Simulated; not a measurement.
Run this with the program's Python interface and show what comes out.

The script, `mn3aln_plan.py`:
```python
import warnings

import dft as az

warnings.simplefilter('ignore', az.DeckWarning)

system = (
    az.Lattice.cubic(3.76964)
    .space_group(221)
    .atom('Mn', (0.5, 0.0, 0.0))
    .atom('Al', (0.5, 0.5, 0.5))
    .atom('N', (0.0, 0.0, 0.0))
    .moments(Mn=2.8)
)

setup = (
    system.calculation()
    .functional('pbe')
    .basis(18 * az.Ha)
    .accuracy('low')
    .kpoints(8, 8, 8)
    .occupations('fermi_dirac', width=0.1)
    .spin('collinear')
    .hubbard('Mn', 'd', u_eff=3.5)
    .mixing('msr1', ndim=8, beta=0.2)
    .scf(tolerance=1e-09, max_iterations=60, lower_state_search='light')
)
session = setup.session()
print('features:', ', '.join(session.active_features))
print('SCF threshold (eV):', session.dr2_threshold)
planned = session.plan(dry_run=True)
told = planned.describe()
for name in ('ecut_ev', 'ecutrho_ev', 'n_bands', 'nominal_top_band', 'n_pw_range', 'fft_dense', 'fft_smooth', 'n_sym_ops', 'cell_volume_ang3'):
    print(f'{name:18s} {told[name]}')
print('irreducible k-points and weights')
for k, weight in zip(told.kpoints_frac, told.kweights):
    print(f'  {k[0]:8.4f} {k[1]:8.4f} {k[2]:8.4f}  {weight:.5f}')
```

```console
$ python mn3aln_plan.py
features: LowAccuracy, AnyPaw, Paw, PbeFamilyXc, Hubbard, HubbardAllElectronProjectors, GeneratedGeometry, FractionalOccupations, CollinearSpin
SCF threshold (eV): 1e-09
ecut_ev            489.804952427784
ecutrho_ev         1959.219809711136
n_bands            37
nominal_top_band   27
n_pw_range         [1304, 1357]
fft_dense          [30, 30, 30]
fft_smooth         [27, 27, 27]
n_sym_ops          48
cell_volume_ang3   53.56728453372934
irreducible k-points and weights
    0.0000   0.0000   0.0000  0.00195
    0.0000   0.0000   0.1250  0.01172
    0.0000   0.0000   0.2500  0.01172
    0.0000   0.0000   0.3750  0.01172
    0.0000   0.0000  -0.5000  0.00586
    0.0000   0.1250   0.1250  0.02344
    0.0000   0.1250   0.2500  0.04688
    0.0000   0.1250   0.3750  0.04688
    0.0000   0.1250  -0.5000  0.02344
    0.0000   0.2500   0.2500  0.02344
    0.0000   0.2500   0.3750  0.04688
    0.0000   0.2500  -0.5000  0.02344
    0.0000   0.3750   0.3750  0.02344
    0.0000   0.3750  -0.5000  0.02344
    0.0000  -0.5000  -0.5000  0.00586
    0.1250   0.1250   0.1250  0.01562
    0.1250   0.1250   0.2500  0.04688
    0.1250   0.1250   0.3750  0.04688
    0.1250   0.1250  -0.5000  0.02344
    0.1250   0.2500   0.2500  0.04688
    0.1250   0.2500   0.3750  0.09375
    0.1250   0.2500  -0.5000  0.04688
    0.1250   0.3750   0.3750  0.04688
    0.1250   0.3750  -0.5000  0.04688
    0.1250  -0.5000  -0.5000  0.01172
    0.2500   0.2500   0.2500  0.01562
    0.2500   0.2500   0.3750  0.04688
    0.2500   0.2500  -0.5000  0.02344
    0.2500   0.3750   0.3750  0.04688
    0.2500   0.3750  -0.5000  0.04688
    0.2500  -0.5000  -0.5000  0.01172
    0.3750   0.3750   0.3750  0.01562
    0.3750   0.3750  -0.5000  0.02344
    0.3750  -0.5000  -0.5000  0.01172
   -0.5000  -0.5000  -0.5000  0.00195
```

The structure comes from a database and needn't be a stable phase.

Run time: the run behind this (5 atoms in its input) took 0.9 s of wall time on one thread of Intel Xeon 6975P-C (Granite Rapids). The host was shared with other jobs. The program was a development build.
